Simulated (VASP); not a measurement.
# MoP: restarted molecular dynamics, 2 variants

MoP, P-6m2 (no. 187), 8 atoms in the cell. PBE, molecular dynamics; PAW potentials Mo, P (PBE set).

| Restart from | Temperature at the end (K) | The same without a restart (K) | Potential energy at the end (eV/atom) | The same without a restart (eV/atom) | Electronic steps in the first step after the restart | Time (s) |
|---|---|---|---|---|---|---|
| CONTCAR with velocities, WAVECAR read | 915.0 | 915.0 | -8.75060 | -8.75059 | 5 | 413 |
| CONTCAR with velocities, no WAVECAR | 915.0 | 915.0 | -8.75060 | -8.75059 | 21 | 372 |

Limits: 120 fs of 8 atoms are too short for converged averages; the cell is only 3.2 Å across, so each atom moves in step with near copies of itself.

## Input of the first row

INCAR.step1:
```
ALGO = Fast
EDIFF = 1E-6
ENCUT = 260
GGA = PE
IBRION = 0
ISIF = 2
ISMEAR = -1
ISYM = 0
KPAR = 2
LASPH = True
LCHARG = False
LREAL = Auto
LWAVE = True
MDALGO = 2
NELM = 60
NELMIN = 4
NSW = 30
POTIM = 2.0
PREC = Normal
RANDOM_SEED = 474003 0 0
SIGMA = 0.069
SMASS = -3
TEBEG = 1600
```

INCAR.step2, as INCAR.step1 but for:
```
- LWAVE = True
+ LWAVE = False
```

KPOINTS:
```
k-points
0
Monkhorst-Pack
  4 2 2
```

POSCAR.step1:
```
MoP
1.0
    3.2230000000      0.0000000000      0.0000000000
    0.0000000000      5.5823997528      0.0000000000
    0.0000000000      0.0000000000      6.3820000000
Mo P
4 4
Direct
    0.0000000000      0.0000000000      0.0000000000
    0.0000000000      0.0000000000      0.5000000000
    0.5000000000      0.5000000000      0.0000000000
    0.5000000000      0.5000000000      0.5000000000
    0.0000000000      0.3333333334      0.2500000000
    0.0000000000      0.3333333334      0.7500000000
    0.5000000000      0.8333333334      0.2500000000
    0.5000000000      0.8333333334      0.7500000000
```

Commands (each step's output is kept before the next begins):
```
cat potpaw_PBE.64/Mo/POTCAR potpaw_PBE.64/P/POTCAR > POTCAR
cp INCAR.step1 INCAR
cp POSCAR.step1 POSCAR
mpirun -np 2 vasp_std > vasp.out
cp CONTCAR POSCAR
cp INCAR.step2 INCAR
mpirun -np 2 vasp_std > vasp.out
```

Changes of the last row against the first:
```
(step 1)
- LWAVE = True
+ LWAVE = False
```

VASP 6.6.1 took 413 s on 2 cores (AMD EPYC 7R43 (Zen 3)), a shared host.
